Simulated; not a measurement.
**HgBr: energy and pressure over a range of volumes**

The task here is to estimate one member of a computed series from the others.

Method: DFT PBEsol, scalar-relativistic.

## Starting point

The structure is tetragonal, space group I4/mmm (No. 139). The conventional cell has a = 4.660 Å, b = 4.660 Å, c = 11.120 Å, α = 90.00°, β = 90.00°, γ = 90.00°. Around Hg (site symmetry 4mm) lie 1 Hg at 2.40 Å and 1 Br at 2.78 Å. Br (site symmetry 4mm) has 1 Hg at 2.78 Å as nearest neighbours.

Structure file:

```xyz
4
Lattice="-2.3300 2.3300 5.5600 2.3300 -2.3300 5.5600 2.3300 2.3300 -5.5600" Properties=species:S:1:pos:R:3 pbc="T T T"
Hg    0.0000    0.0000    1.2010
Hg    0.0000    0.0000    9.9190
Br    0.0000    0.0000    3.9810
Br    0.0000    0.0000    7.1390
```

Atoms are numbered in the order of the input: Hg1, Hg2, Br3, Br4.

The first run:

Contents of input.yaml:

```yaml
crystal:
  lattice:
    - [-2.2985096533, 2.2985096533, 5.4848556533]
    - [2.2985096533, -2.2985096533, 5.4848556533]
    - [2.2985096533, 2.2985096533, -5.4848556533]
  atoms:
    - { symbol: Hg, position: [0.108, 0.108, 0.0] }
    - { symbol: Hg, position: [0.892, 0.892, 0.0] }
    - { symbol: Br, position: [0.358, 0.358, 0.0] }
    - { symbol: Br, position: [0.642, 0.642, 0.0] }
kpoints:
  mp_grid: { grid: [7, 7, 7] }
  band_path:
    path:
      - [0.0, 0.0, 0.0]
      - [0.0, 0.0, 0.5]
      - [0.25, 0.25, 0.25]
      - [0.0, 0.5, 0.0]
      - [0.0, 0.0, 0.0]
      - [0.5, 0.5, -0.5]
      - [0.2939038158, 0.7060961842, -0.2939038158]
      - [-0.2939038158, 0.2939038158, 0.2939038158]
      - [0.0, 0.0, 0.0]
    npoints: 5
scf:
  occupations: { method: fermi_dirac, width: 0.02 }
hamiltonian:
  xc: pbesol
  pseudopotentials: { kind: all_electron, lapw: { basis_error: 0.001 } }
output:
  forces: true
  stress: true
  eigenvalues: true
```

Run with:

```console
$ dft run input.yaml --threads 1 --pin off --max-ram 4096MiB --backend cpu --events-out ev --progress --plain --runs-dir out
```

Among the steps run: Volume × 0.96, LAPW; Volume × 0.96, PAW; Volume × 0.96, crystal datasets; Volume × 0.99, LAPW; Volume × 0.99, PAW; Volume × 0.99, crystal datasets; Volume × 1.02, LAPW; Volume × 1.02, PAW; Volume × 1.02, crystal datasets; Volume × 1.06, LAPW; Volume × 1.06, PAW; Volume × 1.06, crystal datasets.

One of the session's tables, all rows but one given; the rest of the session is left out.

It belongs to the step «The equation of state». 

```
          method  volume (Å³/atom)  gap on the k mesh (eV)  largest force (eV/Å)
            LAPW            28.977                    1.43                 3.957
            LAPW            29.883                    1.39                 3.525
            LAPW            30.788                    1.35                 3.142
            LAPW            31.996                       ?                     ?
             PAW            28.977                    1.43                 3.950
             PAW            29.883                    1.39                 3.519
             PAW            30.788                    1.35                 3.137
             PAW            31.996                    1.30                 2.696
crystal datasets            28.977                    1.43                 3.960
crystal datasets            29.883                    1.39                 3.527
crystal datasets            30.788                    1.35                 3.145
crystal datasets            31.996                    1.30                 2.702
```

Estimate the missing values for LAPW, 31.996.

**Answer.** gap on the k mesh (eV): 1.30; largest force (eV/Å): 2.700.

Caveats from the session: Warnings in the runs' records: gradients without spin orbit, crystal datasets made.

Timing: 12 timed runs behind this (inputs of 4 atoms) took 10 s to 4.5 min of wall time each (median 23 s), on one thread of Arm Neoverse V1. The hosts were shared, and the program was a development build.
